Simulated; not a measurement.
Input and command of a calculation (plane waves; scalar-relativistic PAW potentials unless the input names others):

```yaml
crystal:
  lattice:
    - [0.0, 2.71547, 2.987017]
    - [2.71547, 0.0, 2.987017]
    - [2.71547, 2.71547, 0.0]
  atoms:
    - { symbol: Si, position: [0.5, 0.5, 0.5] }
    - { symbol: Si, position: [0.75, 0.75, 0.75] }
basis:
  ecutwfc: 420
kpoints:
  mp_grid: { grid: [12, 12, 12] }
hamiltonian:
  xc: lda
  hubbard: { sites: [{ species: Si, l: f, u_eff: 4.0 }] }
scf:
  occupations: { method: gaussian, width: 0.05 }
  max_iter: 60
output:
  forces: true
  eigenvalues: true
  stress: true
```

```bash
dft run input.yaml --threads 1 --pin off --max-ram 2560MiB --backend cpu --events-out ev --progress --plain --runs-dir out
```

What will the program do with this input?

The program refuses it, because of a U on a shell that isn't there (hamiltonian.hubbard: not typed → {"sites": [{"species": "Si", "l": "f", "u_eff": 4.0}]}). Without that key it is accepted.

Abridged log:
```
Error: inconsistent input (hamiltonian.hubbard.sites[].l, hamiltonian.hubbard.sites[].shell): the file of Si doesn't list 4f, and it can't be added: PBE doesn't bind the shell 4f of the free atom, whose level lies at +1.08 eV. Type an atom or ion with it (hamiltonian.pseudopotentials.projection_atoms), take another file or name another shell
```